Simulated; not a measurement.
ZrIr in the CsCl-type structure: a workflow

**What was measured.** A cell as deposited of cubic ZrIr (space group Pm-3m), temperature not stated, from the Crystallography Open Database (1980), has a = 3.318 Å and 18.26 Å³/atom.

Computed with an electronic-structure code (plane waves, PAW, 420 eV cutoff): PBEsol, scalar-relativistic, no spin polarisation, Γ-centred 10×10×10 mesh, 0.05 eV Gaussian smearing; PAW files: the program's generated set soft_2.

The start was a prototype's sites filled with these elements; the Crystallography Open Database holds the compound in this structure.

The start, 1 % over the database's volume:

```
Zr Ir
1.0
     3.32902    0.00000    0.00000
     0.00000    3.32902    0.00000
     0.00000    0.00000    3.32902
Zr Ir
1 1
Cartesian
  0.0000 0.0000 0.0000
  1.6645 1.6645 1.6645
```

The first steps of the search for zero pressure:

| run | level | k-mesh | kind | V (Å³/atom) | P (GPa) | gap on the mesh (eV) |
| --- | --- | --- | --- | --- | --- | --- |
| 1 | PBEsol | 10×10×10 | fixed cell | 18.45 | -10.4 | metal |
| 2 | PBEsol | 10×10×10 | fixed cell | 17.17 | 3.4 | metal |

At which volume does PBEsol reach zero pressure?

17.44 Å³/atom, about 5.4 % under the start.

The steps that followed:

| run | level | k-mesh | kind | V (Å³/atom) | P (GPa) | E − E(final) (meV/atom) | gap on the mesh (eV) |
| --- | --- | --- | --- | --- | --- | --- | --- |
| 3 | PBEsol | 10×10×10 | fixed cell | 17.44 | 0.0 | 0.0 | metal |

The final structure (symmetry read at 0.01 Å). Symmetry: Pm-3m, No. 221, cubic system. The conventional cell has a = 3.268 Å, b = 3.268 Å, c = 3.268 Å, α = 90.00°, β = 90.00°, γ = 90.00°. Around Zr (site symmetry m-3m) lie 8 Ir at 2.83 Å. Ir (site symmetry m-3m) is surrounded by 8 Zr at 2.83 Å. (Neighbours are counted to 15 % beyond the shortest distance.)

At the final geometry the gap, band path included, is zero (metallic). The equation of state gives B0 = 208 GPa and B0′ = 3.5. Against the elements' standard states, run alike and uncorrected, the formation energy is -0.76 eV/atom. 

**What lies behind the numbers.**

With 29 valence electrons in the calculation's cell and no magnetic order, the bands, two electrons each, can't all be full or empty: band theory demands a metal. (Only strong correlation, outside this picture, could make a Mott insulator of it.)

**Comparison.** The computed cell (3.268 Å, 17.44 Å³/atom) differs from the database's by −4.5 % in volume, about −1.5 % in length. That is a large miss for PBEsol, or the entry is off. Spin–orbit coupling, left out, also moves the volume of such heavy elements' compounds.

Spin–orbit coupling, which matters for such heavy elements, is left out.

Cost: 8 of the runs behind this (PBEsol single point; inputs of 2 atoms) took 1 to 3.8 s of wall time each (median 1.1 s), on 4 threads (processor not recorded). The program was a development build.
